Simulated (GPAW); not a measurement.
Crystal: TaF3.

```
Ta F
1.0
     3.90120    0.00000    0.00000
     0.00000    3.90120    0.00000
     0.00000    0.00000    3.90120
Ta F
1 3
Direct
  0.00000 0.00000 0.00000
  0.00000 0.00000 0.50000
  0.00000 0.50000 0.00000
  0.50000 0.00000 0.00000
```

Base run:

| Quantity | Value |
| --- | --- |
| Program | GPAW 26.7.0 |
| Functional | LDA |
| Potentials or basis | the program's PAW data sets (release 1.2.1) made for this functional |
| Cutoff | 800 eV |
| Basis | pw |
| k mesh | 7 × 7 × 7 |
| Occupations | fermi-dirac, width 0.05 eV |
| Spin | no spin polarisation |

Its results: pressure 12.8 GPa.

Task: The run is repeated on the same cell with these changes: functional from LDA to PBE; potentials or basis from the program's PAW data sets (release 1.2.1) made for this functional to GPAW PAW data sets (gpaw-data 1.2.1). What comes out?

Result: Pressure 24.8 GPa.

Caveats: so large a pressure means that the cell lies far from this level's equilibrium, or that cutoff or potentials fall short (some runs).

Not every run made on this cell is shown here.

Wall times with 4 atoms in the input: PBE single point, 36 s on one thread of Arm Neoverse V1; LDA band structure, 90 s on one thread of Intel Xeon Platinum 8375C (Ice Lake). The times give a sense of scale, and aren't a controlled comparison. The hosts were shared, so the times are rough.
